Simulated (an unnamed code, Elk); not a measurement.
**MoS₂: Fourier components of the all-electron density**

```xyz
6
Lattice="3.1610 0.0000 0.0000 -1.5805 2.7375 0.0000 0.0000 0.0000 12.2950" Properties=species:S:1:pos:R:3 pbc="T T T"
Mo    0.0000    1.8250    3.0737
Mo    1.5805    0.9125    9.2212
S     0.0000    1.8250    7.7151
S     1.5805    0.9125    1.5676
S     0.0000    1.8250   10.7274
S     1.5805    0.9125    4.5799
```

Atoms are numbered in the order listed.

The geometry is COD entry 9007660, unchecked; take it as a test cell.

Computed with DFT, PBE, all-electron APW+lo, Dirac cores, scalar-relativistic bands in Elk 11.2.3 with local patches.

Sampling and basis: a Γ-centred 9×9×2 k mesh, Fermi–Dirac smearing of 0.0816 eV, R·Kmax = 7.5 on the mean sphere radius, lmax = 10, no spin polarisation; local orbitals for empty d or f shells were added to the species files; the unnamed code's LAPW agrees with Elk's plain run of this crystal within 0.15 eV in the gap (where the two part, Elk's levels and gaps are left out).

|F| is in electrons for the cell listed above (6 atoms), for atoms at rest (no thermal factor, no anomalous dispersion); h k l refer to that cell's reciprocal vectors, one member of each set of equal d and |F|.

(1) Which of the first 12 sets of reflections (by falling d) are absent or weaker than 0.005 e?

(2) List the first reflections with d and |F|.

(3) What is F(000)?

Answers

(1) 0 0 1, 0 0 3, 0 0 5.

(2) 
```csv
h k l,count,d (Å),sin θ/λ (1/Å),F modulus (e)
0 0 1,2,12.2950,0.041,0.00
0 0 2,2,6.1475,0.081,81.19
0 0 3,2,4.0983,0.122,0.00
0 0 4,2,3.0738,0.163,21.01
0 1 0,6,2.7375,0.183,57.45
1 0 1,12,2.6721,0.187,29.47
1 0 2,12,2.5008,0.200,33.66
0 0 5,2,2.4590,0.203,0.00
1 -1 -3,12,2.2764,0.220,80.12
0 0 6,2,2.0492,0.244,57.20
0 1 4,12,2.0443,0.245,10.55
1 -1 5,12,1.8293,0.273,75.91
```

(3) The number of electrons in the cell, 148.

Wall time with 6 atoms in the input: unnamed code, 43 s on 2 threads of Intel Xeon 6975P-C (Granite Rapids). The hosts were shared with other jobs. The unnamed code was a development build.
